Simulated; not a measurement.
SnPt$_{3}$: levels along high-symmetry lines

```
Sn Pt
1.0
     4.00000    0.00000    0.00000
     0.00000    4.00000    0.00000
     0.00000    0.00000    4.00000
Sn Pt
1 3
Direct
  0.00000 0.00000 0.00000
  0.00000 0.50000 0.50000
  0.50000 0.00000 0.50000
  0.50000 0.50000 0.00000
```

Atoms are numbered in the order listed.

The geometry is COD entry 1523555, unchecked; take it as a test cell.

No spin–orbit coupling, which matters for the heavy atoms here.

These are results of DFT, PBE, all-electron LAPW, scalar-relativistic, not measurements.

The runs use a Γ-centred 8×8×8 k mesh, Fermi–Dirac smearing of 0.05 eV, basis error target 0.5 meV/atom, no spin polarisation.

Points in fractions of the reciprocal vectors of this cell: Γ (0, 0, 0), X (0, 0.5, 0), M (0.5, 0.5, 0), R (0.5, 0.5, 0.5). The path joins them by straight lines in the order Γ–X–M–Γ–R–X–R–M; legs that retrace an earlier one aren't tabulated. Energies are in eV from the Fermi level.

Q: Is there a gap?

A: none: bands cross the Fermi level, a metal.

Q: List the levels between -5 and 5 eV at the symmetry points.

A: 
Γ: -2.64 (×3), -1.26 (×5), -0.41, 0.14 (×3), 3.00
X: -4.18, -3.64 (×2), -3.53, -3.25, -2.61, -2.49 (×2), -2.37, -1.15, 0.14, 1.88, 3.95 (×2)
M: -4.69, -4.68 (×2), -4.67, -3.54 (×2), -2.83, -2.77 (×2), -2.63, -2.10, -1.92, -1.56, 0.92 (×2)
R: -3.99 (×3), -3.52 (×3), -2.64 (×3), -2.10 (×2), -0.76, -0.32 (×3), 0.95, 3.66 (×3)

The run behind this (4 atoms in its input) took 2.2 min on one thread (processor not recorded). The program was a development build.
